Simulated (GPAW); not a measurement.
The system is Cu.

```
CELL_PARAMETERS angstrom
0.00000 1.80750 1.80750
1.80750 0.00000 1.80750
1.80750 1.80750 0.00000
ATOMIC_POSITIONS crystal
Cu 0.00000 0.00000 0.00000
```

| Quantity | Value |
| --- | --- |
| Program | GPAW 26.7.0 |
| Task | relaxation of cell and atoms |
| Functional | BLYP |
| Potentials or basis | PAW data sets generated in the run's folder for this functional |
| Cutoff | 600 eV |
| Basis | pw |
| k mesh | 13 × 13 × 13 |
| Occupations | fermi-dirac, width 0.05 eV |
| Spin | no spin polarisation |

At the start: pressure 10.1 GPa; volume 11.81 Å³/atom.

Question: Where does the relaxation end?

Answer: Over 4 steps the energy falls by 27.3 meV/atom and the volume is 12.69 Å³/atom (+7.5 %); space group Fm-3m (No. 225, to 0.05 Å).

Step by step:
| step | energy change (eV) | largest force (eV/Å) | pressure (GPa) | volume (Å³) |
| --- | --- | --- | --- | --- |
| 1 | 0.0000 | 0.0000 | 10.09 | 11.81 |
| 2 | -0.0187 | 0.0000 | 5.19 | 12.19 |
| 3 | -0.0271 | 0.0000 | 0.50 | 12.64 |
| 4 | -0.0273 | 0.0000 | 0.03 | 12.69 |

Final structure:
```
CELL_PARAMETERS angstrom
0.00000 1.85138 1.85138
1.85138 0.00000 1.85138
1.85138 1.85138 0.00000
ATOMIC_POSITIONS crystal
Cu 0.00000 0.00000 0.00000
```

Caveat: with this Cu data set, volumes or pressures lay over 1.5 % or 2 GPa off other programs in two to four cells of ten; the real-space grid changes only in steps as the cell moves.

Timing: the BLYP cell relaxation behind this took 37 s on one thread of Arm Neoverse V1. The host was shared, so the time is rough.
